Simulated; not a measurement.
**ScCu: strain energy, fitted**

ScCu, Pm-3m, a = 3.259 Å. The structure is a COD entry; whether it is the stable form wasn't checked. The program: PBE, PAW, 420 eV, Γ-centred 14×14×14 mesh on 2 atoms, Gaussian smearing 0.10 eV; no spin polarisation. Series: biaxial strain in the a-b plane, c and atoms relaxed; x is the strain in per cent. y is the free energy over the unstrained cell, V0 = 17.302 Å³/atom.

```
x (%) y (meV/atom)
 -3.0             ?
 -2.0          5.48
 -1.0          1.34
  0.0          0.00
  1.0          1.30
  2.0          5.24
  3.0         12.02
```

**Question.** Fit y = c2 x² + c3 x³ to the other rows, turn c2 into a modulus, and predict the missing energy.

**Answer.** Least squares on the rows shown. y = 1.350 x² − 0.006352 x³. In eV per unit strain² c2 is 13.50; M is the biaxial modulus (E = M V0 ε²): 13.50 × 160.2 / (17.302) = 125 GPa. At x = -3.0 the fit asked for gives 12.32 meV/atom. The run gave 12.46 meV/atom, so the fit is 0.14 meV/atom too low, a small miss on the scale of the series.

Wall times with 2 atoms in the input, where recorded: PBE single point, 3.5 s; PBE cell relaxation (6 runs), 38 to 39 s each. They ran on one thread (processor not recorded). This isn't a like-for-like benchmark. The program was a development build.
